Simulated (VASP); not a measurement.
AlP: relaxation of cell and atoms with PBEsol+D3(BJ)

AlP:

```
CELL_PARAMETERS angstrom
0.00000 2.72550 2.72550
2.72550 0.00000 2.72550
2.72550 2.72550 0.00000
ATOMIC_POSITIONS crystal
P 0.75000 0.75000 0.75000
Al 0.00000 0.00000 0.00000
```

```
Program                : VASP 6.6.1
Task                   : relaxation of cell and atoms
Functional             : PBEsol
Dispersion             : D3(BJ)
Potentials or basis    : VASP PAW PBE potentials, release 64 (P_h, Al)
Cutoff                 : 980 eV
k mesh                 : 8 × 8 × 8
Occupations            : fermi-dirac, width 0.02 eV
Spin                   : collinear spin, ferromagnetic start
Starting moments       : [0.5, 0.0] μB
Optimiser              : vasp
Further INCAR settings : ALGO = Normal; EDIFF = 1.00e-06; IBRION = 2; EDIFFG = -1.00e-02; NSW = 40; ISIF = 3
```

| Quantity | Value |
| --- | --- |
| Relaxed volume | 19.99 Å³/atom |
| Relaxed cell | a = 3.838 Å, b = 3.838 Å, c = 3.838 Å, α = 60.00°, β = 60.00°, γ = 60.00° |
| Space group after relaxing (to 0.05 Å) | F-43m (No. 216) |
| Energy gained by relaxing | 0.9 meV/atom |
| Ionic steps | 3 |
| Pressure after relaxing | 0.0 GPa |
| Band gap on the k mesh | 1.40 eV, indirect (least direct gap 3.35 eV) |
| Net moment | 0.00 μB per cell |
| Valence electrons inside the program's atomic spheres | P 1.55; Al 0.79 |
| Dispersion energy per atom | -0.273 eV |

Step by step:
```tsv
step	energy change (eV)	largest force (eV/Å)	pressure (GPa)	volume (Å³)
1	0.0000	0.0000	-1.10	40.49
2	-0.0011	0.0000	0.73	39.68
3	-0.0018	0.0000	0.01	39.99
```

Final structure:
```
CELL_PARAMETERS angstrom
0.00000 2.71418 2.71418
2.71418 0.00000 2.71418
2.71418 2.71418 0.00000
ATOMIC_POSITIONS crystal
P 0.75000 0.75000 0.75000
Al 0.00000 0.00000 0.00000
```

Levels at points of the mesh, in eV from the valence-band top:
Spin up:
```
           k point  band 1  band 2  band 3  band 4  band 5  band 6  band 7  band 8
(0.00, 0.00, 0.00)  -11.63    0.00    0.00    0.00    3.35    4.53    4.53    4.53
(0.50, 0.00, 0.00)   -9.89   -5.66   -0.78   -0.78    2.80    4.75    4.75    8.13
(0.50, 0.50, 0.00)   -9.20   -5.40   -2.16   -2.16    1.40    2.36   11.14   11.14
```
Spin down:
| k point | band 1 | band 2 | band 3 | band 4 | band 5 | band 6 | band 7 | band 8 |
| --- | --- | --- | --- | --- | --- | --- | --- | --- |
| (0.00, 0.00, 0.00) | -11.63 | 0.00 | 0.00 | 0.00 | 3.35 | 4.53 | 4.53 | 4.53 |
| (0.50, 0.00, 0.00) | -9.89 | -5.66 | -0.78 | -0.78 | 2.80 | 4.75 | 4.75 | 8.13 |
| (0.50, 0.50, 0.00) | -9.20 | -5.40 | -2.16 | -2.16 | 1.40 | 2.36 | 11.14 | 11.14 |

It took 81 s on 1 thread of Intel(R) Xeon(R) 6975P-C (Granite Rapids), with other jobs on the host, peak memory 0.29 GiB.

Caveat: the PAW data sets were made with another functional, which shifts forces and pressure a little. A k mesh can miss the band edges.
